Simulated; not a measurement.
CdAg under compression and expansion

```xyz
2
Lattice="3.3300 0.0000 0.0000 0.0000 3.3300 0.0000 0.0000 0.0000 3.3300" Properties=species:S:1:pos:R:3 pbc="T T T"
Cd    1.6650    1.6650    1.6650
Ag    0.0000    0.0000    0.0000
```

The cell is COD entry 9008796, as deposited and not checked against the literature; nothing was relaxed.

All numbers are computed: DFT, PBE, all-electron LAPW, scalar-relativistic; DFT, PBE, PAW with the program's default frozen-core files, scalar-relativistic.

For LAPW: a Γ-centred 12×12×12 k mesh, Fermi–Dirac smearing of 0.05 eV, basis error target 0.25 meV/atom, no spin polarisation. PAW takes a cutoff of 420 eV at this cell. The runs share mesh, smearing and spin set-up. Plane-wave (PAW) pressures include the program's estimate of the Pulay term.

The cell above is scaled evenly, with fractional coordinates and shape held.

```json
{"V/V(cell)": "0.9405", "V (Å³/atom)": "17.364", "P, LAPW (GPa)": "11.53", "P, PAW (GPa)": "11.56", "free energy over the lowest listed, PAW (meV/atom)": "65.8"}
{"V/V(cell)": "0.9800", "V (Å³/atom)": "18.094", "P, LAPW (GPa)": "6.51", "P, PAW (GPa)": "6.53", "free energy over the lowest listed, PAW (meV/atom)": "25.1"}
{"V/V(cell)": "1.0000", "V (Å³/atom)": "18.463", "P, LAPW (GPa)": "4.41", "P, PAW (GPa)": "4.43", "free energy over the lowest listed, PAW (meV/atom)": "12.5"}
{"V/V(cell)": "1.0200", "V (Å³/atom)": "18.832", "P, LAPW (GPa)": "2.56", "P, PAW (GPa)": "2.57", "free energy over the lowest listed, PAW (meV/atom)": "4.5"}
{"V/V(cell)": "1.0600", "V (Å³/atom)": "19.571", "P, LAPW (GPa)": "-0.51", "P, PAW (GPa)": "-0.50", "free energy over the lowest listed, PAW (meV/atom)": "0.0"}
```

Question: What do Birch–Murnaghan fits to the pressures give?

Answer: LAPW: V0 = 19.43 Å³/atom, B0 = 74 GPa, B0′ = 5.7; PAW: V0 = 19.44 Å³/atom, B0 = 74 GPa, B0′ = 5.7.

PAW's V0 lies 0.01 % from the all-electron value and its B0 0.2 %. Symmetry fixes shape and coordinates here, so this is the relaxed modulus.

Timing: 10 timed runs behind this (inputs of 2 atoms) took 4.7 to 44 s of wall time each (median 21 s), on one thread (processor not recorded). The program was a development build.
